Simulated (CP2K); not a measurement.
**TiNi under changes of volume**

One of the cells (13.340 Å³/atom); the others are scaled copies at fixed shape and fractional positions:

```
Ni Ti
1.0
     2.98807    0.00000    0.00000
     0.00000    2.98807    0.00000
     0.00000    0.00000    2.98807
Ni Ti
1 1
Direct
  0.00000 0.00000 0.00000
  0.50000 0.50000 0.50000
```

The cell comes from a database or a generator and needn't be the stable form of this composition.

- Program: CP2K 2026.2
- Functional: PBEsol
- Potentials or basis: GTH_POTENTIALS Ni GTH-PBE-q18, Ti GTH-PBE-q12; TZVP-MOLOPT-SR-GTH basis
- Density cutoff: 8163 eV
- k mesh: 9 × 9 × 9
- Occupations: fermi-dirac, width 0.05 eV
- Spin: collinear spin, ferromagnetic start
- Starting moments: [1.0, 1.0] μB

| volume (Å³/atom) | energy over the lowest point (meV/atom) | pressure (GPa) |
| --- | --- | --- |
| 12.539 | 15.47 | 9.0 |
| 12.806 | 4.33 | 4.7 |
| 13.073 | 0.00 | 0.8 |
| 13.340 | 1.80 | -2.7 |
| 13.606 | 9.09 | -5.8 |
| 13.873 | 21.33 | -8.6 |
| 14.140 | ? | ? |

**Question.** What does the run at 14.140 Å³/atom give?

**Answer.** Energy over the lowest point 38.00 meV/atom; pressure -11.2 GPa.

Worked out: A Birch-Murnaghan fit of order 3 (a polynomial in V^(-2/3)) to the other rows has its minimum at 13.12 Å³/atom with B0 = V·E''(V) = 177 GPa and B' = 4.2. It gives 38.04 meV/atom at 14.140 Å³/atom, against the run's 38.00, and -dE/dV = -11.3 GPa, against -11.2.

Energies are extrapolated to zero smearing.

Caveats: the potentials were made for another functional, which shifts forces and pressure; the basis of atomic orbitals isn't converged, which shifts pressures, moduli and gaps.

Cost: 7 timed runs behind this (PBEsol single point; inputs of 2 atoms) needed 89 s to 3.7 min of wall time each (median 98 s), on one thread of Arm Neoverse V1. Launch command: `OMP_NUM_THREADS=1 cp2k.psmp -i tini_eos.inp -o tini_eos.out`. The hosts were shared, so the times are rough.
